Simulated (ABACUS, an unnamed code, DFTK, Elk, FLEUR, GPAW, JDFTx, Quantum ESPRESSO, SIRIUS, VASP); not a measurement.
# HfC: 11 runs at one level of theory

```
CELL_PARAMETERS angstrom
0.00000 2.32500 2.32500
2.32500 0.00000 2.32500
2.32500 2.32500 0.00000
ATOMIC_POSITIONS crystal
Hf 0.50000 0.50000 0.50000
C 0.00000 0.00000 0.00000
```

Alike in all runs: task equation of state; functional PBE; k mesh 10 × 10 × 10; occupations fermi-dirac, width 0.05 eV; no spin polarisation; no spin-orbit coupling.

```csv
program and potentials,plane-wave cutoff (eV),notes,equilibrium volume (Å³/atom),bulk modulus (GPa)
"DFTK, PseudoDojo SR PBE 0.4.1 standard (PBE)",1116,-,12.59,236.7
"Quantum ESPRESSO, SSSP 1.3 efficiency PBE",816,-,12.60,236.7
"VASP, PBE PAW files C, Hf_pv, 520 eV",520,-,12.55,239.2
"unnamed code, all-electron LAPW, scalar-relativistic",-,-,?,?
"JDFTx, PseudoDojo-SR-PBE-0.5-standard",1116,-,12.59,236.8
"Elk, all-electron APW+lo, large basis",-,-,12.58,233.3
"ABACUS, PseudoDojo NC SR 0.4.1 PBE standard, plane waves",1116,-,12.59,236.8
"unnamed code, unnamed-code PAW (earlier soft set)",420,-,12.58,233.6
"GPAW, GPAW PAW data sets (gpaw-data 1.2.1)",800,-,12.65,239.2
"FLEUR, all-electron, FLAPW",-,-,12.59,233.6
"SIRIUS, PseudoDojo 0.4.1 PBE standard (scalar relativistic)",1127,-,12.59,236.8
```

Task: Estimate from the other rows what the run with the unnamed code, all-electron LAPW, scalar-relativistic gave.

Result: Equilibrium volume 12.58 Å³/atom; bulk modulus 233.4 GPa. The other rows, which needn't bracket it: equilibrium volume 12.55 to 12.65; bulk modulus 233.3 to 239.2.

Timing: PBE equation of state in ABACUS, 34 s on 4 MPI ranks. Each time covers all that its run computed. The hosts were shared with other jobs. The unnamed code was a development build. The version of Quantum ESPRESSO was 7.5.
